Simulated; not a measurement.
# Relaxing P₂W

The calculation used an electronic-structure code, DFT PBEsol, scalar-relativistic, plane waves, PAW. Settings: 420 eV cutoff, 18×18×18 k-mesh, Gaussian smearing of 0.10 eV, no spin polarisation.

What was changed in WS2: S → P on all its sites, cell and atoms relaxed.

Spin–orbit coupling is left out, which can shift energies with elements as heavy as these.

Command:

```bash
dft run input.yaml --threads 1 --pin off --max-ram 2560MiB --backend cpu --events-out ev --progress --plain --runs-dir out
```

Input:

```yaml
crystal:
  lattice:
    - [1.5214843946, 0.8784294248, 5.5627060116]
    - [-1.5214843946, 0.8784294248, 5.5627060116]
    - [0.0, -1.7568588496, 5.5627060116]
  atoms:
    - { symbol: W, position: [-0.0003485984, -0.0003485984, -0.0003485984] }
    - { symbol: P, position: [0.4383171261, 0.4383171261, 0.4383171261] }
    - { symbol: P, position: [0.2307314723, 0.2307314723, 0.2307314723] }
basis:
  ecutwfc: 420
kpoints:
  mp_grid: { grid: [18, 18, 18] }
hamiltonian:
  xc: pbesol
scf:
  occupations: { method: gaussian, width: 0.1 }
output:
  forces: true
  stress: true
  eigenvalues: true
  write_density: true
  write_potential: true
  elf: true
  volumetric_format: npy
relax:
  adjacent_minimum: "off"
  f_tol: 0.01
  max_steps: 60
  cell: { stress_tol: 0.1 }
```

F is the free energy. Steps run on the plane waves of an earlier cell, but the last one, and at times one on the way, on a freshly chosen basis, so a repeated geometry can differ a little in energy.

Steps:

| step | F − F(1) (eV) | largest force component (eV/Å) | V (Å³/atom) | P (GPa) |
| --- | --- | --- | --- | --- |
| 1 | 0.0000 | 0.131 | 14.869 | -0.45 |
| 2 | -0.0041 | 0.083 | 15.000 | -1.11 |
| 3 | -0.0064 | 0.099 | 14.848 | 0.66 |
| 4 | -0.0069 | 0.034 | 14.887 | -0.05 |
| 5 | -0.0070 | 0.030 | 14.877 | -0.05 |
| 6 | -0.0074 | 0.003 | 14.809 | 0.01 |
| 7 | -0.0073 | 0.003 | 14.809 | 0.01 |

Relaxed structure:

```cif
data_structure
_symmetry_space_group_name_H-M 'P 1'
_symmetry_Int_Tables_number 1
_cell_length_a 5.7465
_cell_length_b 5.7465
_cell_length_c 5.7465
_cell_angle_alpha 30.914
_cell_angle_beta 30.914
_cell_angle_gamma 30.914
_cell_volume 44.43
loop_
_atom_site_label
_atom_site_type_symbol
_atom_site_fract_x
_atom_site_fract_y
_atom_site_fract_z
_atom_site_occupancy
W1 W 0.99952 0.99952 0.99952 1
P1 P 0.43890 0.43890 0.43890 1
P2 P 0.23028 0.23028 0.23028 1
```

Symmetry: R3m, No. 160, trigonal system. Conventional cell: a = 3.063 Å, b = 3.063 Å, c = 16.403 Å, α = 90.00°, β = 90.00°, γ = 120.00°. W (site symmetry 3m) is surrounded by 6 P at 2.44 to 2.48 Å. Around P (site symmetry 3m) lie 3 W at 2.48 Å and 3 P at 2.70 Å. Around P (site symmetry 3m) lie 3 W at 2.44 Å and 3 P at 2.70 Å.

The run converged. The run took 12 min on 1 thread of Intel(R) Xeon(R) Processor @ 2.50GHz (Skylake/Cascade Lake), on a shared host, peak memory 0.78 GiB.